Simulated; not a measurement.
Runs of the program on SnAs. It takes space group Fm-3m (No. 225, cubic). Conventional cell: a = 5.681 Å, b = 5.681 Å, c = 5.681 Å, α = 90.00°, β = 90.00°, γ = 90.00°. Sn (site symmetry m-3m) has 6 As at 2.84 Å as nearest neighbours. Around As (site symmetry m-3m) lie 6 Sn at 2.84 Å.

| task | level | potentials or basis | cell | cutoff (eV) | basis error allowed | pressure (GPa) | relaxed volume (Å³/atom) |
| --- | --- | --- | --- | --- | --- | --- | --- |
| relaxation of cell and atoms | BLYP+D3(BJ) | all-electron LAPW, scalar-relativistic | relaxed | - | 0.001 eV/atom | 0.0 | 23.93 |
| density of states | PBEsol | all-electron PAW datasets made for the crystal | as given | 260 | - | (a) | - |
| relaxation of cell and atoms | BLYP+D4 | all-electron LAPW, scalar-relativistic | relaxed | - | 0.001 eV/atom | 0.0 | 24.27 |
| band structure | BLYP | all-electron LAPW, scalar-relativistic | as given | 228 | 0.001 eV/atom | 10.2 | - |

Alike in all rows: no spin polarisation; k mesh 8 × 8 × 8; smearing fermi-dirac 0.05 eV.

Task: Fill in the values left out.

Result: (a) 1.4.

Caveats: the program warned that the printed levels may be off, so bands, gaps and densities of states are rough (some runs).

Not every run made on this cell is shown here.

Cost: 4 timed runs behind this (inputs of 2 atoms) needed 2.9 to 29 s of wall time each, on one thread of various AMD EPYC, Arm Neoverse and Intel Xeon processors. For example: BLYP+D4 cell relaxation, 8 s; BLYP band structure, 14 s; BLYP+D3(BJ) cell relaxation, 29 s. This isn't a like-for-like benchmark. The hosts were shared, and the program was a development build.
